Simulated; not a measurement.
Space group P6_3/mmc (No. 194). a = 5.536 Å, b = 5.536 Å, c = 6.743 Å, α = 90.00°, β = 90.00°, γ = 120.00°
```tsv
atom	site	symmetry	x	y	z
In	2a	-3m.	0.0000	0.0000	0.0000
In	2d	-6m2	0.3333	0.6667	0.7500
Bi	2c	-6m2	0.3333	0.6667	0.2500
```

Equation of state of this In2Bi structure (not necessarily the ground state), with shape and atoms relaxed at each volume where symmetry leaves them free. It has no gap at any of these volumes. Level of theory: DFT PBE, scalar-relativistic, plane waves, PAW.

Plane waves to 420 eV, a k mesh through Γ of 9×9×6 on the computed 6-atom cell and Gaussian smearing (0.10 eV); no spin polarisation.

```tsv
V (Å³/atom)	E − E(largest V) (meV/atom)	P (GPa)
26.248	34.69	6.45
27.143	4.89	4.34
28.038	-14.12	2.60
28.933	-24.34	1.17
29.828	-27.44	0.00
30.722	-24.62	-0.99
31.617	-16.78	-1.82
32.810	0.00	-2.69
```

Problem. Fit a third-order Birch–Murnaghan equation to E(V).

Solution. V0 = 29.81 Å³/atom, B0 = 36 GPa, B0' = 5.3.

Spin-orbit coupling is left out, which matters for the bands of heavy elements.

Cost: 8 runs of about 9.5 core-minutes in all, on Arm Neoverse V2 (shared hosts).